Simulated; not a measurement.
# BeCo: properties at the relaxed cell

One table from this session's results is given with a row withheld; the runs are named, their logs left out.

Program: an electronic-structure code. Level of theory: DFT PBE, scalar-relativistic, plane waves, PAW. These are calculated values, not measurements.

1 further run of the same task is left out (set aside as unsound or not needed).

## The system as given

The structure is cubic, space group Pm-3m (No. 221). Conventional cell: a = 2.593 Å, b = 2.593 Å, c = 2.593 Å, α = 90.00°, β = 90.00°, γ = 90.00°. Around Be (site symmetry m-3m) lie 8 Co at 2.25 Å. Around Co (site symmetry m-3m) lie 8 Be at 2.25 Å.

As a file:

```cif
data_structure
_symmetry_space_group_name_H-M 'Pm-3m'
_symmetry_Int_Tables_number 221
_cell_length_a 2.5928
_cell_length_b 2.5928
_cell_length_c 2.5928
_cell_angle_alpha 90.000
_cell_angle_beta 90.000
_cell_angle_gamma 90.000
_cell_volume 17.43
loop_
_atom_site_label
_atom_site_type_symbol
_atom_site_symmetry_multiplicity
_atom_site_Wyckoff_symbol
_atom_site_fract_x
_atom_site_fract_y
_atom_site_fract_z
_atom_site_occupancy
Be1 Be 1 a 0.00000 0.00000 0.00000 1
Co1 Co 1 b 0.50000 0.50000 0.50000 1
```

This cell was relaxed beforehand with the same method: volume 8.72 Å³/atom, gap on the mesh none (metal), site moments up to 0.4 μB.

Set-up of the first run:

Input file input.yaml:

```yaml
crystal:
  lattice:
    - [2.5928034404, 0.0, 0.0]
    - [0.0, 2.5928034404, 0.0]
    - [0.0, 0.0, 2.5928034404]
  atoms:
    - { symbol: Be, position: [0.0, 0.0, 0.0] }
    - { symbol: Co, position: [0.5, 0.5, 0.5], spin: 0.47 }
basis:
  ecutwfc: 420
kpoints:
  mp_grid: { grid: [16, 16, 16] }
  band_path:
    path:
      - [[0.0, 0.0, 0.0], [0.0, 0.5, 0.0], [0.5, 0.5, 0.0], [0.0, 0.0, 0.0], [0.5, 0.5, 0.5], [0.0, 0.5, 0.0]]
      - [[0.5, 0.5, 0.5], [0.5, 0.5, 0.0]]
    npoints: 14
hamiltonian:
  xc: pbe
scf:
  occupations: { method: gaussian, width: 0.1 }
  n_extra_bands: 6
output:
  forces: true
  stress: true
  eigenvalues: true
  populations: true
  dos: { projected: true, de: 0.02, nscf_kmesh: { grid: [24, 24, 24] } }
  bader: true
  write_density: true
  write_potential: true
  elf: true
  volumetric_format: npy
magnetization:
  spin_polarized: true
checkpoint:
  read: start.run
  write: ck
  compress: false
  write_wavefunctions: false
  write_every: 100000
```

On the command line:

```bash
dft run input.yaml --threads 1 --pin off --max-ram 2560MiB --backend cpu --events-out ev --progress --plain --runs-dir out
```

Among the steps run: Static run: bands, density of states and charges; Relaxing with PBEsol; The cell under LDA; Relaxing with PBE+D3(BJ).

One table of the session follows, with a row left open; its other results are not shown here.

It belongs to the step «Relaxed cells side by side». 

```
functional  a (Å)  b (Å)  c (Å)  volume (Å³/atom)
       PBE  2.593  2.593  2.593              8.72
    PBEsol  2.566  2.566  2.566              8.45
       LDA      ?      ?      ?                 ?
PBE+D3(BJ)  2.559  2.559  2.559              8.38
```

**Question.** Estimate the row for LDA.

The run gave: a (Å): 2.538; b (Å): 2.538; c (Å): 2.538; volume (Å³/atom): 8.17. In the column «a (Å)» it is the lowest.

Caveats from the session: Warnings in the runs' records: stability check not made.

Timing: 5 of the runs behind this (inputs of 2 atoms) took 33 to 62 s of wall time each (median 46 s), on one thread of Arm Neoverse N1 (where recorded). Of these: PBEsol cell relaxation, 43 s; PBE+D3(BJ) cell relaxation, 46 s; PBE cell relaxation, 54 s; LDA cell relaxation, 62 s. Each time covers all that its run computed. Some hosts were shared with other jobs. The program was a development build.
